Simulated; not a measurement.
Clean, relaxed (001) surface of TiSi2, space group Fddd (No. 70) (top face towards +c; atoms held fixed, by place in the list: 1, 2, 3, 4, 5, 6):

```
CELL_PARAMETERS angstrom
4.75974 0.00000 0.00000
-2.35887 4.13410 0.00000
0.00000 0.00000 25.51622
ATOMIC_POSITIONS crystal
Ti 0.50000 0.00000 0.33312
Si 0.16267 0.33733 0.33312
Si 0.83733 0.66267 0.33312
Ti 0.00000 0.00000 0.41656
Si 0.33733 0.66267 0.41656
Si 0.66267 0.33733 0.41656
Ti 0.00000 0.50000 0.50013
Si 0.65845 0.83652 0.50044
Si 0.34155 0.16348 0.50044
Ti 0.50000 0.50000 0.58569
Si 0.83672 0.16246 0.58333
Si 0.16328 0.83754 0.58333
Ti 0.50000 0.00000 0.66670
Si 0.13546 0.32341 0.66719
Si 0.86454 0.67659 0.66719
```

Method: DFT r2SCAN, scalar-relativistic, plane waves, PAW. Settings: cutoff 500 eV, Γ-centred mesh 7×7×1 on the computed 15-atom cell, Gaussian smearing of 0.10 eV; no spin polarisation. A dipole correction removes the field between periodic images along c.

AlCH$_{3}$ is adsorbed on the top face, one adsorbate per 19.7 Å², and relaxed from 2 starting sites (fractions of a and b). The adsorption energy is E(slab + adsorbate) − E(slab) − E(free adsorbate, spin-polarised where open-shell). Heights count from the highest slab atom after relaxation. Δφ is the top face's. Δp counts per cell along +c. Bonded neighbours lie within 1.25 times the sum of covalent radii (1.35 for H) and, on that scale, within 12 % of the closest. With the adsorbate the cell is lengthened along c to keep the vacuum.

```json
{"start": "top (Si) at (0.14, 0.32)", "ends at": "(0.93, 0.43), 3 bonded neighbours (Si and Ti)", "E_ads (eV)": "-2.61", "height (Å)": "1.92", "shortest contact": "Al–Si 2.42 Å", "Δφ (eV)": "+0.40", "Δp (e·Å)": "-0.045", "whole?": "yes"}
{"start": "hollow (Si-Ti-Si) at (0.83, 0.00)", "ends at": "(0.92, 0.00), 3 bonded neighbours (Si and Ti)", "E_ads (eV)": "-2.58", "height (Å)": "1.87", "shortest contact": "Al–Si 2.42 Å", "Δφ (eV)": "+0.31", "Δp (e·Å)": "-0.035", "whole?": "yes"}
```

Among the sites tried, the lowest end comes from the top (Si) at (0.14, 0.32) start; other sites may lie lower.

Each end is the local minimum or symmetric point that its start leads to.

Cost: 3 runs of about 120 core-minutes in all, on Intel Xeon Platinum 8124M (Skylake/Cascade Lake) (shared hosts).